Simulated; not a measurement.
(Se,Te) mixing in the structure of Se

Method: DFT PBE+D3(BJ), scalar-relativistic, plane waves, PAW. Run with 420 eV cutoff, 8×6×6 k-mesh, Gaussian smearing of 0.10 eV, no spin polarisation.

Starting point, cell and atoms relaxed:

```
CELL_PARAMETERS angstrom
-2.03407 3.52312 0.00000
0.00000 0.00000 5.12773
6.10222 3.52312 0.00000
ATOMIC_POSITIONS crystal
Se 0.87633 0.33333 0.12367
Se 0.37633 0.33333 0.62367
Se 0.74735 0.66667 0.50000
Se 0.24735 0.66667 0.00000
Se 0.37633 0.00000 0.37633
Se 0.87633 0.00000 0.87633
```

Te takes some of the 6 Se sites (atoms counted from 1 in the order above); cell and atoms are relaxed within the symmetry of each ordered start. The mixing energy is per mixed site over the two end members in this structure and cell, which needn't be the stable phases, so a gain doesn't show that the mixture is stable. These are small ordered cells, not random alloys. Gaps are Kohn–Sham gaps, read on the k-mesh where the zone wasn't searched.

Spin-orbit coupling is left out, which matters for the bands and energies of heavy elements.

```tsv
x(Te)	sites with Te	ΔH_mix (meV/site)	V (Å³/atom)	excess V (%)	space group	gap (eV)
0.000	none	0.0	24.50	0.00	P3_121 (152)	0.47
0.500	2 3 5	?	?	?	?	?
1.000	all	0.0	32.10	0.00	P3_121 (152)	0.30
```

Problem. Fill in the row with Te on sites 2 3 5.

Solution. ΔH_mix 23.6 meV/site; V 28.08 Å³/atom; excess V -0.77 %; space group P2 (3); gap 0.17 eV.

Cost: 3 runs of about 8.9 core-minutes in all, on Intel Xeon 6975P-C (Granite Rapids) (shared hosts).